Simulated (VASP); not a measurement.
Write the native input for VASP 6.6.1 that does the following.

```yaml
Task: relaxation of cell and atoms
Functional: PBE
Potentials_or_basis: VASP PAW PBE potentials, release 64 (Nb_sv, H)
Cutoff: 600 eV
k_mesh: 8 × 8 × 8
Occupations: gaussian, width 0.1 eV
Spin: no spin polarisation
Dipole_correction: no
Further_INCAR_settings: ALGO = Normal; EDIFF = 1e-06; IBRION = 2; EDIFFG = -0.0325; NSW = 90; ISIF = 3
```

The structure of NbH lies in POSCAR:

```
NbH
1.0
    0.0000000000      2.2799909903      2.2799909903
    2.2799909903      0.0000000000      2.2799909903
    2.2799909903      2.2799909903      0.0000000000
Nb H
1 1
Direct
    0.0000000000      0.0000000000      0.0000000000
    0.2500000000      0.2500000000      0.2500000000
```

These files were run (other wordings do the same):

INCAR

```
  PREC = Accurate
  ENCUT = 600
  EDIFF = 1E-6
  ISMEAR = 0
  SIGMA = 0.1
  LREAL = False
  LASPH = True
  NELM = 100
  ALGO = Normal
  ISIF = 3
  LWAVE = False
  LCHARG = False
  GGA = PE
  IBRION = 2
  NSW = 90
  EDIFFG = -0.0325
```

KPOINTS

```
Automatic mesh
0
Gamma
  8 8 8
```

Potentials or basis: VASP PAW PBE potentials, release 64 (Nb_sv, H).

Run with:

```console
$ cat potpaw_PBE.64/Nb_sv/POTCAR potpaw_PBE.64/H/POTCAR > POTCAR
$ mpirun -np 1 vasp_std > vasp.out
```

Results of the run:

```yaml
Relaxed_volume: 10.99 Å³/atom
Relaxed_cell: a = 3.145 Å, b = 3.145 Å, c = 3.145 Å, α = 60.00°, β = 60.00°, γ = 60.00°
Space_group_after_relaxing_to_0.05_Å: F-43m (No. 216)
Energy_gained_by_relaxing: 32.7 meV/atom
Ionic_steps: 3
Pressure_after_relaxing: -0.1 GPa
Band_gap_on_the_k_mesh: none (metal or under the smearing width)
```

Wall time 22 s on 1 thread of Intel(R) Xeon(R) Platinum 8559C (Emerald Rapids), on a shared host, peak memory 0.17 GiB.
